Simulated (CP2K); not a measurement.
**TiC in CP2K: convergence with r cutoff**

Input of the first run (r cutoff 6); the others differ in this setting and in those tied to it:

The input tic_converge.inp:

```
&GLOBAL
  PROJECT tic_converge
  RUN_TYPE ENERGY_FORCE
  PRINT_LEVEL LOW
&END GLOBAL
&FORCE_EVAL
  METHOD QS
  STRESS_TENSOR ANALYTICAL
  &DFT
    BASIS_SET_FILE_NAME BASIS_MOLOPT_UZH
    POTENTIAL_FILE_NAME POTENTIAL_UZH
    &MGRID
      CUTOFF 450
      REL_CUTOFF 60
      NGRIDS 5
    &END MGRID
    &QS
      METHOD GPW
      EPS_DEFAULT 1.0E-10
    &END QS
    &KPOINTS
      SCHEME MONKHORST-PACK 8 8 8
      GAMMA_CENTERED T
      SYMMETRY T
      SYMMETRY_BACKEND SPGLIB
    &END KPOINTS
    &SCF
      SCF_GUESS ATOMIC
      EPS_SCF 1.0E-6
      MAX_SCF 100
      ADDED_MOS 13
      CHOLESKY OFF
      EPS_EIGVAL 1.0E-7
      &DIAGONALIZATION ON
        ALGORITHM STANDARD
      &END DIAGONALIZATION
      &MIXING ON
        METHOD BROYDEN_MIXING
        ALPHA 0.4
        BETA 1.5
        NBUFFER 8
      &END MIXING
      &SMEAR ON
        METHOD FERMI_DIRAC
        ELECTRONIC_TEMPERATURE 580.23
      &END SMEAR
    &END SCF
    &XC
      &XC_FUNCTIONAL
        &GGA_X_PBE
        &END GGA_X_PBE
        &GGA_C_PBE
        &END GGA_C_PBE
      &END XC_FUNCTIONAL
      &VDW_POTENTIAL
        POTENTIAL_TYPE PAIR_POTENTIAL
        &PAIR_POTENTIAL
          TYPE DFTD3(BJ)
          REFERENCE_FUNCTIONAL PBE
          PARAMETER_FILE_NAME dftd3.dat
          R_CUTOFF 6
        &END PAIR_POTENTIAL
      &END VDW_POTENTIAL
    &END XC
    &PRINT
      &KPOINTS ON
      &END KPOINTS
      &MULLIKEN ON
      &END MULLIKEN
      &MO ON
        ENERGIES T
        OCCUPATION_NUMBERS T
        &EACH
          QS_SCF 0
        &END EACH
        ADD_LAST NUMERIC
      &END MO
    &END PRINT
  &END DFT
  &SUBSYS
    &CELL
      A 3.0627889610 0.0000000000 0.0000000000
      B 1.5313944805 2.6524530467 0.0000000000
      C 1.5313944805 0.8841510156 2.5007567148
      PERIODIC XYZ
    &END CELL
    &COORD
      SCALED
      Ti  0.0070140000 0.0043950000 0.0099130000
      C   0.5051080000 0.5023440000 0.4941050000
    &END COORD
    &KIND Ti
      BASIS_SET TZVP-MOLOPT-PBE-GTH-q12
      POTENTIAL GTH-PBE-q12
    &END KIND
    &KIND C
      BASIS_SET TZVP-MOLOPT-PBE-GTH-q4
      POTENTIAL GTH-PBE-q4
    &END KIND
    &PRINT
      &ATOMIC_COORDINATES ON
      &END ATOMIC_COORDINATES
      &CELL ON
      &END CELL
    &END PRINT
  &END SUBSYS
  &PRINT
    &FORCES ON
    &END FORCES
    &STRESS_TENSOR ON
    &END STRESS_TENSOR
  &END PRINT
&END FORCE_EVAL
```

Potentials or basis: POTENTIAL_UZH Ti GTH-PBE-q12, C GTH-PBE-q4; TZVP-MOLOPT-PBE-GTH basis.

Launch:

```sh
$ OMP_NUM_THREADS=1 cp2k.psmp -i tic_converge.inp -o tic_converge.out
```

The cell isn't the ideal one: atoms moved at random, drawn with an rms of 0.05 Å.

The cell is a database's computed one.

Hardware: 1 thread of Intel(R) Xeon(R) Platinum 8488C (Sapphire Rapids), on a shared host.

**Question.** The values tried are 6, 8, 10, 13, 17, 22, 30, loosest first. From which on does the energy stay within 1 meV/atom of the tightest run that finished?

**Answer.** From 13 on.

| r cutoff | energy less the tightest run, at zero smearing (meV/atom) | pressure (GPa) | SCF cycles | CPU time (s) | peak memory (GiB) |
| --- | --- | --- | --- | --- | --- |
| 6 | 8.92 | -5.87 | 13 | 100 | 0.43 |
| 8 | 3.60 | -6.04 | 13 | 99 | 0.44 |
| 10 | 1.89 | -6.10 | 13 | 99 | 0.44 |
| 13 | 0.80 | -6.13 | 13 | 100 | 0.44 |
| 17 | 0.31 | -6.15 | 13 | 100 | 0.44 |
| 22 | 0.11 | -6.16 | 13 | 100 | 0.45 |
| 30 | 0.00 | -6.16 | 13 | 100 | 0.45 |

Against the tightest run, the pressure stays within 0.1 GPa from 10 on. The tightest run that finished is the yardstick and may itself not be fully converged.

Caveat, for the tightest run too: the basis of atomic orbitals isn't converged, which shifts pressures, moduli and gaps; pairwise dispersion overbinds metals, which lowers pressure and volume.
